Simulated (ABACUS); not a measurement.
Set up this calculation in ABACUS 3.10.1, as the native input.

```yaml
Task: single point
Functional: PBE
Potentials_or_basis: PseudoDojo NC SR 0.4.1 PBE standard
Cutoff: 1361 eV
Density_cutoff: 5442 eV
Basis: DZP LCAO (the cutoffs set its grid)
k_mesh: 10 × 10 × 10
Occupations: fermi-dirac, width 0.05 eV
Spin: no spin polarisation
Orbital_files: As As_confined-atom_7au_2s2p2d.orb, B B_confined-atom_7au_2s2p1d.orb
Radial_cutoff_of_the_potentials_pseudo_rcut: 10 bohr
SCF_threshold_on_the_density: 1e-07
Max_SCF_steps: 100
Eigensolver: genelpa
Mixing: broyden
Mixing_share: 0.7
Symmetry_key: 1
Bands: 13
```

Crystal: BAs.

```xyz
2
Lattice="0.0000 2.3885 2.3885 2.3885 0.0000 2.3885 2.3885 2.3885 0.0000" Properties=species:S:1:pos:R:3 pbc="T T T"
As    3.5380    3.5381    3.5809
B    -0.0887   -0.0276   -0.0453
```

The cell isn't the ideal one: atoms moved at random, drawn with an rms of 0.05 Å.

These files were run (other wordings do the same):

INPUT

```
INPUT_PARAMETERS
suffix              BAs
calculation         scf
basis_type          lcao
pseudo_dir          ./
orbital_dir         ./
symmetry            1
dft_functional      pbe
ecutwfc             100
pseudo_rcut         10
nspin               1
nbands              13
ks_solver           genelpa
smearing_method     fd
smearing_sigma      0.00367493
scf_thr             1e-07
scf_nmax            100
mixing_type         broyden
mixing_beta         0.7
cal_force           1
cal_stress          1
out_mul             1
```

STRU

```
ATOMIC_SPECIES
As 74.9216 As.upf
B 10.8100 B.upf

NUMERICAL_ORBITAL
As_confined-atom_7au_2s2p2d.orb
B_confined-atom_7au_2s2p1d.orb

LATTICE_CONSTANT
1.8897261246

LATTICE_VECTORS
0.0000000000 2.3885000000 2.3885000000
2.3885000000 0.0000000000 2.3885000000
2.3885000000 2.3885000000 0.0000000000

ATOMIC_POSITIONS
Direct

As
0.0
1
0.7496230000 0.7495860000 0.7316970000 1 1 1

B
0.0
1
0.0033120000 -0.0222670000 -0.0148580000 1 1 1
```

KPT

```
K_POINTS
0
Gamma
10 10 10 0 0 0
```

Potentials or basis: PseudoDojo NC SR 0.4.1 PBE standard, DZP LCAO (the cutoffs set its grid).

Command:

```bash
$ OMP_NUM_THREADS=1 mpirun -np 4 abacus > log
```

Results of the run:

| Quantity | Value |
| --- | --- |
| Pressure | 5.8 GPa |
| Largest force | 1.074 eV/Å |
| Band gap on the k mesh | 0.70 eV, indirect (least direct gap 2.43 eV) |
| Mulliken charges | As +0.22; B -0.22 e |

Caveat: the atomic orbitals were generated for these runs and aren't a published set; Mulliken charges move with the basis; the basis of atomic orbitals isn't converged, which shifts pressures, moduli and gaps.

Run time: 7.1 s on 4 MPI ranks on INTEL(R) XEON(R) PLATINUM 8581C CPU @ 2.10GHz (Emerald Rapids), on a shared host, peak memory 0.44 GiB a rank.
